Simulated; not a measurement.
# Telling polymorphs of Li4Ti3O8 apart by ¹⁷O

All values are calculated (DFT, PBE, plane waves and PAW, scalar-relativistic, 420 eV cutoff), not measured. Q(¹⁷O) = -25.58 mb, I = 5/2. The cells come from the Materials Project (computed, not necessarily observed phases), with the atoms as given. Forces reach 0.2 eV/Å in them. Spin–orbit coupling is left out.

Task: Rank the structures by their largest ¹⁷O |C_Q|, smallest first.
A. C2/m, 15 atoms in the cell run; O sites: (1) 3 Ti at 2.01–2.05 Å, 2 Li at 2.19 Å. (2) 2 Ti at 1.99 Å, 4 Li at 2.07–2.25 Å. (3) 2 Ti at 1.95 Å, 3 Li at 2.12–2.19 Å.
B. R-3m, 15 atoms in the cell run; O sites: (1) 3 Ti at 2.05 Å, 3 Li at 2.12 Å. (2) 2 Ti at 1.96 Å, 3 Li at 2.05–2.22 Å.

Result: A (1.92 MHz), B (2.49 MHz).

Run times: of two timed runs behind this, the shorter took 15 s of wall time and the longer 37 s, on one thread of AMD EPYC 7R43 (Zen 3) or Arm Neoverse V1. Shared hosts; development build.
